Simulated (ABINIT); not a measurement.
Runs of ABINIT 10.8.3 (patched build) on Si. It takes space group P6_3/mmc (No. 194, hexagonal). Conventional cell: a = 3.831 Å, b = 3.831 Å, c = 6.333 Å, α = 90.00°, β = 90.00°, γ = 120.00°. Si (site symmetry 3m) is surrounded by 4 Si at 2.35 to 2.37 Å. This isn't the form of Si at room conditions, which is diamond.

```csv
task,level,potentials or basis,cell,k mesh,cutoff (eV),smearing,cutoff of the screening (Ha),bands in the sums,wave-function cutoff in the screening (Ha),iterations,scheme,mesh quality,gap on the mesh (eV),pressure (GPa),relaxed volume (Å³/atom),largest force (eV/Å)
single point,PBEsol,PseudoDojo NC SR PBEsol v0.4.1 standard,as given,6 × 6 × 3,490,fermi-dirac 0.05 eV,-,-,-,-,-,not flagged,(c),-0.5,-,0.01
relaxation of cell and atoms,PBEsol,PseudoDojo NC SR PBEsol v0.4.1 standard,relaxed,6 × 6 × 3,490,fermi-dirac 0.05 eV,-,-,-,-,-,not flagged,0.29,0.0,(a),-
relaxation of cell and atoms,LDA,JTH PAW LDA v2.0,relaxed,6 × 6 × 3,408,fermi-dirac 0.05 eV,-,-,-,-,-,not flagged,0.27,0.0,(b),-
phonons at a zone-boundary q,LDA,PseudoDojo NC SR LDA v0.4.1 standard,as given,"6 × 6 × 4, shifted",381,fixed,-,-,-,-,-,not flagged,-,-2.4,-,0.02
single point,LDA,JTH PAW LDA v2.0,as given,6 × 6 × 3,299,fermi-dirac 0.05 eV,-,-,-,-,-,not flagged,0.32,-2.0,-,0.02
single point,LDA,PseudoDojo NC SR LDA v0.4.1 standard,as given,6 × 6 × 3,381,fermi-dirac 0.05 eV,-,-,-,-,-,not flagged,0.32,-2.4,-,0.02
effective masses,LDA,PseudoDojo NC SR LDA v0.4.1 standard,as given,6 × 6 × 3,381,fixed,-,-,-,-,-,not flagged,-,-2.4,-,0.02
```

Alike in all rows: no spin polarisation.

Q: Fill in the values left out.

A: (a) 20.02; (b) 19.69; (c) 0.30.

Caveats: an odd mesh through Γ misses points on the zone boundary, where band edges often lie (some runs).

Not every run made on this cell is shown here.

Cost: 7 timed runs behind this took 3.9 s to 4 min of wall time each (median 8 s), on one thread of various AMD EPYC, Arm Neoverse and Intel Xeon processors. Among them: LDA single point (2 runs), 3.9 to 7.5 s each; PBEsol single point, 7.1 s; PBEsol cell relaxation, 32 s; LDA cell relaxation, 38 s. Launch command: `abinit run.abi > log 2>&1`. Each time covers all that its run computed. The hosts were shared with other jobs.
